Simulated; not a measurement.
An input (plane waves, PAW) for FeClO that has something wrong with it:

```yaml
crystal:
  lattice:
    - [3.3360841656, 0.0, 0.0]
    - [0.0, 3.8514736006, 0.0]
    - [0.0, 0.0, 8.96346242]
  atoms:
    - { symbol: Fe, position: [0.5, 0.0, 0.1048095031], spin: -5.0 }
    - { symbol: Fe, position: [0.0, 0.5, 0.895190482], spin: 5.0 }
    - { symbol: Cl, position: [0.0, 0.0, 0.2974440038] }
    - { symbol: Cl, position: [0.5, 0.5, 0.7025560022] }
    - { symbol: O, position: [0.0, 0.0, 0.9595429294] }
    - { symbol: O, position: [0.5, 0.5, 0.0404570796] }
basis:
  ecutwfc: 420
  ecutrho_ratio: 4
kpoints:
  mp_grid: { grid: [6, 6, 4] }
hamiltonian:
  xc: pbe
  hubbard: { sites: [{ species: Fe, l: d, u_eff: 4.0 }] }
scf:
  max_iter: 50
output:
  forces: true
  stress: true
magnetization:
  spin_polarized: true
```

Launched as:
```sh
dft run input.yaml --threads 4 --pin off --max-ram 7168MiB --backend cpu --events-out ev --progress --plain --runs-dir out
```

What is wrong with it?

No occupation method. Against the sound input: scf.occupations: {"method": "gaussian", "width": 0.05} → null (the cap on iterations is only a precaution).

What the program printed:

```
Error: YAML parse error: `scf.occupations.method` is required: fixed only where the cell keeps a band gap throughout the run, explicit beside scf.occupations.values (under evaluate: without them), else a smearing such as fermi_dirac (scf.occupations.width is optional; its entry in the input reference gives the default)
```

The input was refused before any iteration. It ran for 0.02 s on 4 threads of Arm Neoverse V1 (shared host), peak memory 0.023 GiB. The run before the change (PBE+U (U_eff = 4 eV on Fe 3d), 420 eV, 6×6×4 mesh) gave:

| run | P (GPa) | gap on the mesh (eV) | cell moment (μB) | largest force component (eV/Å) |
| --- | --- | --- | --- | --- |
| sound | 0.0 | 1.31 | 0.00 | 0.003 |

The two runs also differ in their start: the sound one had the moments -4.25, 4.25, 0.00, 0.00, 0.00, 0.00 μB typed, and went on from the state of an earlier run.

The chain of runs began from a cell as deposited in COD, expanded in volume. The relaxation kept the space group but changed the cell's proportions, one axis by 10 % at equal volume, so the results may not describe the measured structure. The database's entry of this formula in the relaxed cell's space group, Pmmn, has axes of 3.302 × 3.780 × 7.917 Å and 16.47 Å³/atom (1970), the relaxed one 3.336 × 3.851 × 8.963 Å and 19.20.

Of that run: Open d and f shells can converge to several self-consistent states; this is the one that the run reached. The structure is built of weakly bound layers, and this functional has no dispersion term, so their spacing and all that hangs on it (volume, the soft elastic constants, low modes, dielectric constants) are poorly given.
